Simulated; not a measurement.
## SnTe2Pb: axial (c/a) deformation path

Computed with an electronic-structure code, DFT LDA, scalar-relativistic, plane waves, PAW. Settings: plane waves to 420 eV, k-mesh 9×9×9 (Γ-centred), Gaussian smearing 0.03 eV. Spin–orbit coupling is left out, which matters for the heavy elements here. No spin polarisation. Energies are free energies at this smearing, counted from the undisturbed cell; pressure is positive in compression.

The starting cell (as given, not relaxed at this level; it stands at -2.9 GPa, and it needn't be the usual structure):

```
Sn Te Pb
1.0
     2.28221    1.31763    7.45861
    -2.28221    1.31763    7.45861
     0.00000   -2.63526    7.45861
Sn Te Pb
1 2 1
Direct
  0.50000 0.50000 0.50000
  0.24747 0.24747 0.24747
  0.75253 0.75253 0.75253
  0.00000 0.00000 0.00000
```

At fixed volume and fractional coordinates, lengths along (0.000, 0.000, 1.000) are scaled against those across it; ρ is that ratio over its starting value.

```
    ρ  ΔE (meV/atom) pressure (GPa) gap on the mesh (eV)
0.850           53.5            -3.2                  0.00
0.920           15.6            -3.0                  0.00
0.960            3.9            -3.0                  0.22
1.000            0.0            -2.9                  0.36
1.100           22.4            -3.0                  0.00
1.200           79.3            -3.5                  0.00
```

Where the gap reads zero the k-mesh, chosen for the insulator, is on the coarse side.

Cost: 6 of the runs behind this (LDA single point; inputs of 4 atoms) took 26 to 31 s of wall time each (median 28 s), on one thread (processor not recorded). Launch command: `dft run input.yaml --threads 1 --pin off --max-ram 1228MiB --backend cpu --events-out ev --progress --plain --runs-dir out`. The program was a development build.
